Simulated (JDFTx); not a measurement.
# CsH (Fm-3m) in JDFTx: a series of runs

The runs below take CsH through relaxation of cell and atoms, with r2SCAN, SCAN, TPSS.

Everything below comes from runs of JDFTx 1.7.0 (patched build). Logs are shortened: lines on timing, memory, paths and dates and some standing lists are left out, and cuts for length are marked. The log counts tension as positive stress, the text compression.

### 1 The crystal as given

It takes space group Fm-3m (No. 225, cubic). The conventional cell has a = 6.376 Å, b = 6.376 Å, c = 6.376 Å, α = 90.00°, β = 90.00°, γ = 90.00°. Cs (site symmetry m-3m) is surrounded by 6 H at 3.19 Å. H (site symmetry m-3m) is surrounded by 6 Cs at 3.19 Å.

### 2 Relaxation of cell and atoms, r2SCAN

File CsH.in:

```
lattice \
    0.0000000000     3.1880000000     3.1880000000 \
    3.1880000000     0.0000000000     3.1880000000 \
    3.1880000000     3.1880000000     0.0000000000
latt-scale 1.889726124626 1.889726124626 1.889726124626
coords-type Lattice
ion Cs     0.0000000000     0.0000000000     0.0000000000 1
ion H      0.5000000000     0.5000000000     0.5000000000 1

ion-species pseudo/Cs.upf
ion-species pseudo/H.upf
elec-cutoff 40 320
elec-ex-corr mgga-x-r2scan mgga-c-r2scan
kpoint-folding 3 3 3
elec-smearing Fermi 0.0018374661
elec-n-bands 10
electronic-SCF nIterations 100 energyDiffThreshold 1e-09
electronic-minimize nIterations 30 energyDiffThreshold 1e-7
forces-output-coords Cartesian
lattice-minimize nIterations 40 energyDiffThreshold 1e-6

dump-name run.$VAR
dump End Ecomponents EigStats BandEigs Kpoints Forces Stress
```

Potentials or basis: SG15-PBE-1.2 with smoothed tails.

On the command line:

```sh
> jdftx -c 1 -i CsH.in -o CsH.out
```

What it wrote:

```text
*************** JDFTx 1.7.0 (patched build) ***************

Input parsed successfully to the following command list (including defaults):
[... the input with its defaults ...]

---------- Setting up symmetries ----------

Found 48 point-group symmetries of the bravais lattice
Found 48 space-group symmetries with basis
Applied RMS atom displacement 0 bohrs to make symmetries exact.

---------- Initializing the Grid ----------
R =
[            0      6.02445      6.02445  ]
[      6.02445            0      6.02445  ]
[      6.02445      6.02445            0  ]
unit cell volume = 437.302
G =
[  -0.521474   0.521474   0.521474  ]
[   0.521474  -0.521474   0.521474  ]
[   0.521474   0.521474  -0.521474  ]
Minimum fftbox size, Smin = [  72  72  72  ]
Chosen fftbox size, S = [  72  72  72  ]

---------- Initializing tighter grid for wavefunction operations ----------
R =
[            0      6.02445      6.02445  ]
[      6.02445            0      6.02445  ]
[      6.02445      6.02445            0  ]
unit cell volume = 437.302
G =
[  -0.521474   0.521474   0.521474  ]
[   0.521474  -0.521474   0.521474  ]
[   0.521474   0.521474  -0.521474  ]
Minimum fftbox size, Smin = [  52  52  52  ]
Chosen fftbox size, S = [  54  54  54  ]

---------- Exchange Correlation functional ----------
Initialized LibXC exchange functional 'Re-regularized SCAN exchange by Furness et al'
Initialized LibXC correlation functional 'Re-regularized SCAN correlation by Furness et al'

---------- Setting up pseudopotentials ----------
Width of ionic core gaussian charges (only for fluid interactions / plotting) set to 0

Reading pseudopotential file 'pseudo/Cs.upf':
  'Cs' pseudopotential, 'PBE' functional
  Generated using ONCVPSP code by D. R. Hamann
  9 valence electrons, 0 orbitals, 6 projectors, 602 radial grid points, with lMax = 2
  Core radius for overlap checks: 2.06 bohrs.

Reading pseudopotential file 'pseudo/H.upf':
  'H' pseudopotential, 'PBE' functional
  Generated using ONCVPSP code by D. R. Hamann
  1 valence electrons, 0 orbitals, 2 projectors, 602 radial grid points, with lMax = 0
  Core radius for overlap checks: 1.01 bohrs.

Initialized 2 species with 2 total atoms.

Folded 1 k-points by 3x3x3 to 27 k-points.

---------- Setting up k-points, bands, fillings ----------
Reduced to 4 k-points under symmetry.
Computing the number of bands and number of electrons
Calculating initial fillings.
nElectrons:  10.000000   nBands: 10   nStates: 4

----- Setting up reduced wavefunction bases (one per k-point) -----
average nbasis = 5276.407 , ideal nbasis = 5284.033

---------- Setting up ewald sum ----------
Optimum gaussian width for ewald sums = 2.736200 bohr.
Real space sum over 1331 unit cells with max indices [  5  5  5  ]
Reciprocal space sum over 2197 terms with max indices [  6  6  6  ]

---------- Allocating electronic variables ----------
Initializing wave functions:  (No orbitals for LCAO)  bandwidth-limited random numbers

--------- Lattice Minimization ---------

Setting the auxilliary hamiltonian equal to the subspace hamiltonian.

-------- Electronic minimization -----------
Will mix electronic and kinetic density at each iteration.
	FillingsUpdate:  mu: +0.404167014  nElectrons: 10.000000
	FillingsUpdate:  mu: +0.045310361  nElectrons: 10.000000
SCF: Cycle:  0   F: -19.235941509809095   dF: -6.132e+00   |Residual|: 1.188e+00   |deigs|: 6.642e-01
	FillingsUpdate:  mu: +0.117069751  nElectrons: 10.000000
SCF: Cycle:  1   F: -20.313764008414431   dF: -1.078e+00   |Residual|: 7.907e-01   |deigs|: 1.527e-01
	FillingsUpdate:  mu: +0.100000000  nElectrons: 10.000000
SCF: Cycle:  2   F: -20.794924265790339   dF: -4.812e-01   |Residual|: 2.239e-01   |deigs|: 3.051e-01
	FillingsUpdate:  mu: +0.125364039  nElectrons: 10.000000
SCF: Cycle:  3   F: -20.801754593290362   dF: -6.830e-03   |Residual|: 1.294e-01   |deigs|: 2.575e-02
	FillingsUpdate:  mu: +0.169961742  nElectrons: 10.000000
SCF: Cycle:  4   F: -20.805631357918696   dF: -3.877e-03   |Residual|: 5.638e-02   |deigs|: 1.529e-02
	FillingsUpdate:  mu: +0.159820499  nElectrons: 10.000000
SCF: Cycle:  5   F: -20.806868974444452   dF: -1.238e-03   |Residual|: 2.726e-02   |deigs|: 5.684e-03
	FillingsUpdate:  mu: +0.154981166  nElectrons: 10.000000
SCF: Cycle:  6   F: -20.807064017979076   dF: -1.950e-04   |Residual|: 1.085e-02   |deigs|: 2.009e-03
	FillingsUpdate:  mu: +0.157242259  nElectrons: 10.000000
SCF: Cycle:  7   F: -20.807093485319236   dF: -2.947e-05   |Residual|: 3.582e-03   |deigs|: 1.638e-03
	FillingsUpdate:  mu: +0.157861689  nElectrons: 10.000000
SCF: Cycle:  8   F: -20.807096695599391   dF: -3.210e-06   |Residual|: 7.192e-04   |deigs|: 3.033e-04
	FillingsUpdate:  mu: +0.157853756  nElectrons: 10.000000
SCF: Cycle:  9   F: -20.807096864483185   dF: -1.689e-07   |Residual|: 3.903e-04   |deigs|: 5.182e-05
	FillingsUpdate:  mu: +0.157897313  nElectrons: 10.000000
SCF: Cycle: 10   F: -20.807096920336061   dF: -5.585e-08   |Residual|: 1.048e-04   |deigs|: 7.149e-05
	FillingsUpdate:  mu: +0.157881700  nElectrons: 10.000000
SCF: Cycle: 11   F: -20.807096930227367   dF: -9.891e-09   |Residual|: 3.430e-05   |deigs|: 4.260e-05
	FillingsUpdate:  mu: +0.157874561  nElectrons: 10.000000
SCF: Cycle: 12   F: -20.807096934288470   dF: -4.061e-09   |Residual|: 1.060e-05   |deigs|: 6.326e-05
	FillingsUpdate:  mu: +0.157875268  nElectrons: 10.000000
SCF: Cycle: 13   F: -20.807096934728840   dF: -4.404e-10   |Residual|: 6.802e-06   |deigs|: 2.592e-05
	FillingsUpdate:  mu: +0.157874494  nElectrons: 10.000000
SCF: Cycle: 14   F: -20.807096934937398   dF: -2.086e-10   |Residual|: 3.120e-06   |deigs|: 3.840e-05
SCF: Converged (|Delta E|<1.000000e-09 for 2 iters).

Setting wave functions to eigenvectors of Hamiltonian
# Lattice vectors:
R =
[            0      6.02445      6.02445  ]
[      6.02445            0      6.02445  ]
[      6.02445      6.02445            0  ]
unit cell volume = 437.302

# Strain tensor in Cartesian coordinates:
[            0            0            0  ]
[            0            0            0  ]
[            0            0            0  ]

# Stress tensor in Cartesian coordinates [Eh/a0^3]:
[  3.23173e-06            0            0  ]
[            0  3.23173e-06            0  ]
[            0            0  3.23173e-06  ]

# Ionic positions in lattice coordinates:
ion Cs   0.000000000000000   0.000000000000000   0.000000000000000 1
ion H   0.500000000000000   0.500000000000000   0.500000000000000 1

# Forces in Cartesian coordinates:
force Cs  -0.000000000000000  -0.000000000000000   0.000000000000000 1
force H   0.000000000000000  -0.000000000000000  -0.000000000000000 1

# Energy components:
   Eewald =      -16.4153610088796533
       EH =        3.2081670170438774
     Eloc =      -13.1528696912601788
      Enl =        3.4062820161919665
      Exc =       -3.5667554983063874
       KE =        5.7134402302729796
-------------------------------------
     Etot =      -20.8070969349373982
       TS =        0.0000000000000001
-------------------------------------
        F =      -20.8070969349373982

LatticeMinimize: Iter:   0  F: -20.807096934937398  |grad|_K:  3.225e-04

-------- Electronic minimization -----------
Will mix electronic and kinetic density at each iteration.
	FillingsUpdate:  mu: +0.157874494  nElectrons: 10.000000
	FillingsUpdate:  mu: +0.157895046  nElectrons: 10.000000
SCF: Cycle:  0   F: -20.807097033059783   dF: -1.645e-08   |Residual|: 9.096e-05   |deigs|: 1.569e-05
	FillingsUpdate:  mu: +0.157896612  nElectrons: 10.000000
SCF: Cycle:  1   F: -20.807097037220856   dF: -4.161e-09   |Residual|: 5.207e-05   |deigs|: 1.564e-05
	FillingsUpdate:  mu: +0.157895223  nElectrons: 10.000000
SCF: Cycle:  2   F: -20.807097038097805   dF: -8.769e-10   |Residual|: 8.713e-06   |deigs|: 1.465e-05
	FillingsUpdate:  mu: +0.157895023  nElectrons: 10.000000
SCF: Cycle:  3   F: -20.807097038152996   dF: -5.519e-11   |Residual|: 4.692e-06   |deigs|: 9.285e-06
SCF: Converged (|Delta E|<1.000000e-09 for 2 iters).

Setting wave functions to eigenvectors of Hamiltonian
LatticeMinimize: 	Wolfe criterion not satisfied: alpha: 1  (E-E0)/|gdotd0|: -0.992459  gdotd/gdotd0: 0.986239 (taking cubic step)

-------- Electronic minimization -----------
Will mix electronic and kinetic density at each iteration.
	FillingsUpdate:  mu: +0.157895023  nElectrons: 10.000000
	FillingsUpdate:  mu: +0.157935594  nElectrons: 10.000000
SCF: Cycle:  0   F: -20.807097221765037   dF: -6.454e-08   |Residual|: 1.806e-04   |deigs|: 7.782e-06
	FillingsUpdate:  mu: +0.157938574  nElectrons: 10.000000
SCF: Cycle:  1   F: -20.807097238514444   dF: -1.675e-08   |Residual|: 1.031e-04   |deigs|: 2.048e-05
	FillingsUpdate:  mu: +0.157935912  nElectrons: 10.000000
SCF: Cycle:  2   F: -20.807097241971171   dF: -3.457e-09   |Residual|: 1.739e-05   |deigs|: 2.065e-05
	FillingsUpdate:  mu: +0.157935517  nElectrons: 10.000000
SCF: Cycle:  3   F: -20.807097242196271   dF: -2.251e-10   |Residual|: 9.428e-06   |deigs|: 5.702e-06
	FillingsUpdate:  mu: +0.157934871  nElectrons: 10.000000
SCF: Cycle:  4   F: -20.807097242240975   dF: -4.470e-11   |Residual|: 1.480e-06   |deigs|: 4.632e-06
SCF: Converged (|Delta E|<1.000000e-09 for 2 iters).

Setting wave functions to eigenvectors of Hamiltonian
LatticeMinimize: 	Wolfe criterion not satisfied: alpha: 3  (E-E0)/|gdotd0|: -2.95485  gdotd/gdotd0: 0.973546 (taking cubic step)

-------- Electronic minimization -----------
Will mix electronic and kinetic density at each iteration.
	FillingsUpdate:  mu: +0.157934871  nElectrons: 10.000000
	FillingsUpdate:  mu: +0.158016291  nElectrons: 10.000000
SCF: Cycle:  0   F: -20.807097562525311   dF: -2.623e-07   |Residual|: 3.639e-04   |deigs|: 3.675e-06
	FillingsUpdate:  mu: +0.158018692  nElectrons: 10.000000
SCF: Cycle:  1   F: -20.807097625889448   dF: -6.336e-08   |Residual|: 2.045e-04   |deigs|: 3.892e-05
	FillingsUpdate:  mu: +0.158018894  nElectrons: 10.000000
SCF: Cycle:  2   F: -20.807097640212682   dF: -1.432e-08   |Residual|: 2.940e-05   |deigs|: 4.272e-05
	FillingsUpdate:  mu: +0.158017133  nElectrons: 10.000000
SCF: Cycle:  3   F: -20.807097640976945   dF: -7.643e-10   |Residual|: 1.779e-05   |deigs|: 3.431e-06
	FillingsUpdate:  mu: +0.158014843  nElectrons: 10.000000
SCF: Cycle:  4   F: -20.807097641138860   dF: -1.619e-10   |Residual|: 5.788e-06   |deigs|: 3.463e-06
SCF: Converged (|Delta E|<1.000000e-09 for 2 iters).
[... 255 lines left out ...]
# Strain tensor in Cartesian coordinates:
[  -0.00326797            0            0  ]
[            0  -0.00326797            0  ]
[            0            0  -0.00326797  ]

# Stress tensor in Cartesian coordinates [Eh/a0^3]:
[  4.14102e-08            0            0  ]
[            0  4.14102e-08            0  ]
[            0            0  4.14102e-08  ]

# Ionic positions in lattice coordinates:
ion Cs  -0.000000000000000   0.000000000000000  -0.000000000000000 1
ion H   0.500000000000000   0.500000000000000   0.500000000000000 1

# Forces in Cartesian coordinates:
force Cs   0.000000000000000  -0.000000000000000  -0.000000000000000 1
force H  -0.000000000000000   0.000000000000000  -0.000000000000000 1

# Energy components:
   Eewald =      -16.4691818251936191
       EH =        3.1819658802098618
     Eloc =      -13.0745752060397074
      Enl =        3.4064891760665010
      Exc =       -3.5682138614005159
       KE =        5.7164119587397657
-------------------------------------
     Etot =      -20.8071038776177133
       TS =        0.0000000000000001
-------------------------------------
        F =      -20.8071038776177133

LatticeMinimize: Iter:   4  F: -20.807103877617713  |grad|_K:  4.092e-06  alpha:  1.483e-01  linmin:  1.000e+00
LatticeMinimize: Converged (|Delta F|<1.000000e-06 for 2 iters).

Dumping 'run.eigStats' ...
	eMin: -0.699307 at state 0 ( [ +0.000000 +0.000000 +0.000000 ] spin 0 )
	HOMO: +0.098300 at state 1 ( [ +0.000000 +0.000000 +0.333333 ] spin 0 )
	mu  : +0.160570
	LUMO: +0.237956 at state 1 ( [ +0.000000 +0.000000 +0.333333 ] spin 0 )
	eMax: +0.415281 at state 3 ( [ +0.000000 +0.333333 -0.333333 ] spin 0 )
	HOMO-LUMO gap: +0.139656
	Optical gap  : +0.139656 at state 1 ( [ +0.000000 +0.000000 +0.333333 ] spin 0 )
Done!
[note: mu as printed may lie anywhere between the filled and the empty levels]
```

Wall time 3 min (1 thread of Arm Neoverse V2, shared host); peak memory 0.25 GiB.

What came out:

- Free energy: -566.1901 eV
- Relaxed volume: 32.08 Å³/atom
- Relaxed cell: a = 4.494 Å, b = 4.494 Å, c = 4.494 Å, α = 60.00°, β = 60.00°, γ = 60.00°
- Space group after relaxing (to 0.05 Å): Fm-3m (No. 225)
- Energy gained by relaxing: 0.1 meV/atom
- Ionic steps: 5
- Pressure after relaxing: 0.0 GPa
- Band gap on the k mesh: 3.80 eV, direct

Step by step:
| step | energy change (eV) | largest force (eV/Å) | pressure (GPa) | volume (Å³) |
| --- | --- | --- | --- | --- |
| 1 | 0.0000 | 0.0000 | -0.10 | 64.80 |
| 2 | 0.0000 | 0.0000 | -0.08 | 64.73 |
| 3 | -0.0002 | 0.0000 | -0.01 | 64.22 |
| 4 | -0.0002 | 0.0000 | 0.00 | 64.17 |
| 5 | -0.0002 | 0.0000 | 0.00 | 64.17 |

Final structure:
```xyz
2
Lattice="0.0000 3.1776 3.1776 3.1776 0.0000 3.1776 3.1776 3.1776 0.0000" Properties=species:S:1:pos:R:3 pbc="T T T"
Cs    0.0000    0.0000    0.0000
H     3.1776    3.1776    3.1776
```

Caveat: the k mesh is coarse (spacing up to 0.57 Å⁻¹), so the values aren't converged; meta-GGA forces are noisy on this grid; the potentials were made for another functional, which shifts forces and pressure; spin-orbit coupling is left out, which moves the levels of the heavy elements; an odd mesh through Γ misses points on the zone boundary, where band edges often lie.

(Part 1 of 2 ends here.)
